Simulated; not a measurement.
Runs of the program on MnSe. It takes space group Fm-3m (No. 225, cubic). Conventional cell: a = 5.469 Å, b = 5.469 Å, c = 5.469 Å, α = 90.00°, β = 90.00°, γ = 90.00°. Se (site symmetry m-3m) has 6 Mn at 2.73 Å as nearest neighbours. Around Mn (site symmetry m-3m) lie 6 Se at 2.73 Å. The cell is a database's computed one.

```tsv
task	level	cell	cutoff (eV)	points for each segment of the path	gap on the mesh (eV)	pressure (GPa)	moment (μB)	relaxed volume (Å³/atom)
band structure	BLYP	as given	420	14	none	1.5	4.67	-
band structure	revPBE	as given	420	14	none	(a)	(b)	-
relaxation of cell and atoms	revPBE	relaxed	420	-	-	0.0	(c)	20.32
relaxation of cell and atoms	RPBE	relaxed	420	-	-	0.0	4.78	20.61
band structure	r2SCAN	as given	500	14	none	0.0	4.99	-
```

Alike in all rows: potentials or basis built-in PAW; spin collinear, ferromagnetic start; k mesh 8 × 8 × 8; smearing fermi-dirac 0.05 eV.

Estimate the missing entries.

(a) -0.3; (b) 4.75; (c) 4.73.

Caveats: a cell with one magnetic atom can't hold antiferromagnetic order, which such compounds often take; the PAW data sets come from PBE, with cores solved anew for the run's functional, which leaves a small shift of forces and pressure; semilocal functionals often make such compounds metallic where correlation or magnetic order opens a gap, which also shifts bond lengths (some runs); the plane-wave basis is chosen anew once the cell has moved, so the energies of steps on either side of that aren't comparable (some runs); the magnetic or orbital state may not be the lowest (some runs).

A k mesh can miss the band edges, and the runs leave out spin-orbit coupling on Se.

A gap of «none» marks a metal or a gap under the smearing width.

Runs at the PBE level aren't shown here.

Wall times with 2 atoms in the input: revPBE band structure, 5.4 s; BLYP band structure, 5.5 s; RPBE cell relaxation, 5.9 s; revPBE cell relaxation, 6.2 s; r2SCAN band structure, 11 s. They ran on 2 threads of Arm Neoverse V1. Launch command: `dft run input.yaml --threads 2 --pin off --max-ram 5632MiB --backend cpu --events-out ev --progress --plain --runs-dir out`. Each time covers all that its run computed. The hosts were shared with other jobs. The program was a development build.
